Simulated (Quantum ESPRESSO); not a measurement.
## MgZnO2 under changes of volume

One of the cells (9.921 Å³/atom); the others are scaled copies at fixed shape and fractional positions:

```xyz
4
Lattice="1.5218 0.8786 4.9465 -1.5218 0.8786 4.9465 0.0000 -1.7572 4.9465" Properties=species:S:1:pos:R:3 pbc="T T T"
Zn    0.0000    0.0000    7.4197
Mg    0.0000    0.0000    0.0000
O     0.0000    0.0000   11.0863
O     0.0000    0.0000    3.7531
```

The cell comes from a database or a generator and needn't be the stable form of this composition.

```yaml
Program: Quantum ESPRESSO 7.5
Functional: PBEsol
Potentials_or_basis: GBRV 1.5 PBEsol
Cutoff: 762 eV
Density_cutoff: 6095 eV
k_mesh: 10 × 10 × 10
Occupations: fermi-dirac, width 0.05 eV
Spin: no spin polarisation
```

```tsv
volume (Å³/atom)	energy over the lowest point (meV/atom)	pressure (GPa)	gap on the mesh (eV)
9.326	2.91	4.0	2.74
9.524	0.00	0.3	2.60
9.722	1.58	-3.2	2.46
9.921	7.18	-6.2	2.33
10.119	?	?	?
10.318	28.78	-11.4	2.09
10.516	44.07	-13.6	1.98
```

Q: What does the run at 10.119 Å³/atom give?

A: Energy over the lowest point 16.37 meV/atom; pressure -8.9 GPa; gap on the mesh 2.21 eV.

Worked out: A Birch-Murnaghan fit of order 3 (a polynomial in V^(-2/3)) to the other rows has its minimum at 9.55 Å³/atom with B0 = V·E''(V) = 171 GPa and B' = 4.3 at fixed shape and positions, which overstates the stiffness. It gives 16.34 meV/atom at 10.119 Å³/atom, against the run's 16.37, and -dE/dV = -8.8 GPa, against -8.9. A straight line through the other rows of the gap, of slope -6.33 eV per unit of ln V, gives 2.21 eV, against the run's 2.21.

Energies are extrapolated to zero smearing.

A mesh can miss the band edges.

Cost: 7 timed runs behind this (PBEsol single point; inputs of 4 atoms) took 2.1 to 2.6 min of wall time each (median 2.1 min), on 2 MPI ranks of Arm Neoverse V1. Launch command: `OMP_NUM_THREADS=1 mpirun -n 2 pw.x -nk 2 -in pw.in > pw.out`. The hosts were shared, so the times are rough.
